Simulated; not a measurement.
Method: DFT PBE, scalar-relativistic, plane waves, PAW. Settings: cutoff 420 eV, Γ-centred meshes spaced at most about 0.3 Å⁻¹, and about 0.25 Å⁻¹ or finer for metals (2π included), Gaussian smearing. No spin polarisation.

These are static total energies at zero pressure.

Two relaxed structures of Re3B:

1.

```yaml
crystal:
  lattice:
    - [1.45201, -4.69820, 0.00000]
    - [1.45201, 4.69820, 0.00000]
    - [0.00000, 0.00000, 7.34120]
  atoms:
    - { symbol: Re, position: [0.57631, 0.42369, 0.75000] }
    - { symbol: Re, position: [0.42369, 0.57631, 0.25000] }
    - { symbol: Re, position: [0.86701, 0.13299, 0.56563] }
    - { symbol: Re, position: [0.13299, 0.86701, 0.06563] }
    - { symbol: Re, position: [0.13299, 0.86701, 0.43437] }
    - { symbol: Re, position: [0.86701, 0.13299, 0.93437] }
    - { symbol: B, position: [0.25492, 0.74508, 0.75000] }
    - { symbol: B, position: [0.74508, 0.25492, 0.25000] }
```

2.

```yaml
crystal:
  lattice:
    - [3.14344, -3.28966, 0.00000]
    - [3.14344, 3.28966, 0.00000]
    - [-0.06783, 0.00000, 5.28644]
  atoms:
    - { symbol: Re, position: [0.05401, 0.32301, 0.22275] }
    - { symbol: Re, position: [0.04808, 0.54982, 0.73093] }
    - { symbol: Re, position: [0.57258, 0.57152, 0.49661] }
    - { symbol: Re, position: [0.57152, 0.57258, 0.99660] }
    - { symbol: Re, position: [0.54982, 0.04808, 0.23093] }
    - { symbol: Re, position: [0.32301, 0.05401, 0.72275] }
    - { symbol: B, position: [0.87518, 0.00589, 0.54973] }
    - { symbol: B, position: [0.00589, 0.87518, 0.04973] }
```

Task: Which would you expect to be lower, and how large is the difference?

Result: Cell 1 is lower, by 0.45 eV/atom. Cell 1 has space group Cmcm (No. 63), 12.5 Å³/atom and no gap on its mesh; cell 2 has space group Cc (No. 9), 13.7 Å³/atom and no gap. Counting Re atoms around B (those within 1.25 times the shortest such distance or 1.15 times the sum of covalent radii; a plus sign parts nearer from farther groups), cell 1 has B 6+2 and cell 2 has B 5+2. The denser one is the lower, and pressure would at first widen the difference. Origin: cell 1, reached from a cell as deposited in COD; cell 2, invented, then shaken at random and relaxed again.

Spin–orbit coupling, which can matter for Re, is left out. Cells relaxed within their symmetry can be saddle points.
